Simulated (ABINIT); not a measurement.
The system is MnSe.

```
CELL_PARAMETERS angstrom
0.00000 2.73429 2.73429
2.73429 0.00000 2.73429
2.73429 2.73429 0.00000
ATOMIC_POSITIONS crystal
Se 0.50000 0.50000 0.50000
Mn 0.00000 0.00000 0.00000
```

The cell is a database's computed one.

Base run:

| Quantity | Value |
| --- | --- |
| Program | ABINIT 10.8.3 (patched build) |
| Functional | PBE |
| Potentials or basis | JTH PAW PBE v2.0 |
| Cutoff | 707 eV |
| k mesh | 10 × 10 × 10 |
| Occupations | fermi-dirac, width 0.05 eV |
| Spin | collinear spin, ferromagnetic start |
| Starting moments | [0.0, 4.0] μB |

Its results: band gap on the k mesh none (metal or under the smearing width); pressure -1.9 GPa; net moment 4.76 μB per cell; site moments Se +0.11; Mn +4.16 μB.

After a change of settings the same cell gave: band gap on the k mesh none (metal or under the smearing width); pressure -2.5 GPa; net moment 4.55 μB per cell; site moments Se +0.08; Mn +4.06 μB. Which change was it?
A. functional from PBE to PBEsol; k mesh from 10 × 10 × 10 to 6 × 6 × 6
B. k mesh from 10 × 10 × 10 to 3 × 3 × 3
C. functional from PBE to revPBE; k mesh from 10 × 10 × 10 to 8 × 8 × 8
D. functional from PBE to RPBE; k mesh from 10 × 10 × 10 to 8 × 8 × 8

B.

Caveats: some runs use coarse meshes; a cell with one magnetic atom can't hold antiferromagnetic order, which such compounds often take; semilocal functionals often make such compounds metallic where correlation or magnetic order opens a gap, which also shifts bond lengths.

Time and hardware: 8 timed runs behind this (inputs of 2 atoms) took 21 s to 5.3 min of wall time each (median 2.6 min), on one thread of Arm Neoverse V1. Of these: PBEsol single point (3 runs), 41 s to 2.8 min each; PBE single point (2 runs), 21 s to 2.5 min each; RPBE band structure, 3.7 min; revPBE band structure, 4 min. Launch command: `abinit run.abi > log 2>&1`. This isn't a like-for-like benchmark. The hosts were shared, so the times are rough.
